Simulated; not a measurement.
## Co3Sn2: a faulty run and its cure

Someone meant to compute Co3Sn2 with PBEsol, plane waves and PAW and wrote this input.

```yaml
crystal:
  lattice:
    - [4.2229921449, 0.0, 0.0]
    - [-2.1114960725, 3.6572184775, 0.0]
    - [0.0, 0.0, 5.066854]
  atoms:
    - { symbol: Co, position: [0.0, 0.0, 0.746357], spin: 1.25 }
    - { symbol: Co, position: [0.0, 0.0, 0.253643], spin: 1.25 }
    - { symbol: Co, position: [0.6666666667, 0.3333333333, 0.0], spin: 0.55 }
    - { symbol: Sn, position: [0.6666666667, 0.3333333333, 0.5] }
    - { symbol: Sn, position: [0.3333333333, 0.6666666667, 0.0] }
basis:
  ecutwfc: 420
kpoints:
  mp_grid: { grid: [12, 12, 8] }
hamiltonian:
  xc: pbesol
scf:
  occupations: { method: gaussian, width: 0.1 }
output:
  forces: true
  stress: true
  eigenvalues: true
  populations: true
  force: true
magnetization:
  spin_polarized: true
```

Command:

```bash
dft run input.yaml --threads 1 --pin off --max-ram 2560MiB --backend cpu --events-out ev --progress --plain --runs-dir out
```

Output, shortened:

```text
Error: YAML parse error: error: line 25 column 3: unknown field `force`, expected one of write_density, write_potential, write_potential_components, volumetric_format, write_bands, fatbands, populations, hubbard, elf, band_densities, bader, dos, optics, efg, charged_corrections, wannier …
  --> <input>:25:3
   |
23 |   eigenvalues: true
24 |   populations: true
25 |   force: true
   |   ^ unknown field `force`, expected one of write_density, write_potential, write_potential_components, volumetric_format, write_bands, fatbands, populations, hubbard, elf, band_densities, bader, dos, optics, efg, charged_corrections, wannier, polarization, topological_invariants, transmission …
26 | magnetization:
27 |   spin_polarized: true
   |
```

**Question.** Name the fault and the cure.

**Answer.** The fault is a key that the program doesn't know. The parser takes only the keys that it knows. The cure is the key removed, its setting being given under the right name.

The change to the input (which also takes the starting moments of the reference run):

```diff
 crystal:
   atoms:
-    - { symbol: Co, position: [0.0, 0.0, 0.746357], spin: 1.25 }
-    - { symbol: Co, position: [0.0, 0.0, 0.253643], spin: 1.25 }
-    - { symbol: Co, position: [0.6666666667, 0.3333333333, 0.0], spin: 0.55 }
+    - { symbol: Co, position: [0.0, 0.0, 0.746357], spin: 1.28 }
+    - { symbol: Co, position: [0.0, 0.0, 0.253643], spin: 1.28 }
+    - { symbol: Co, position: [0.66666667, 0.33333333, 0.0], spin: 0.61 }
 output:
-  force: true
```

Result of the mended run: a pressure of -5.88 GPa, a largest force of 0.002 eV/Å, no gap, site moments (μB) Co +1.14 (×2), Co +0.50.

The mended run took 2.3 min on 1 thread of Intel(R) Xeon(R) Platinum 8259CL CPU @ 2.50GHz (Skylake/Cascade Lake) (shared host), peak memory 0.78 GiB.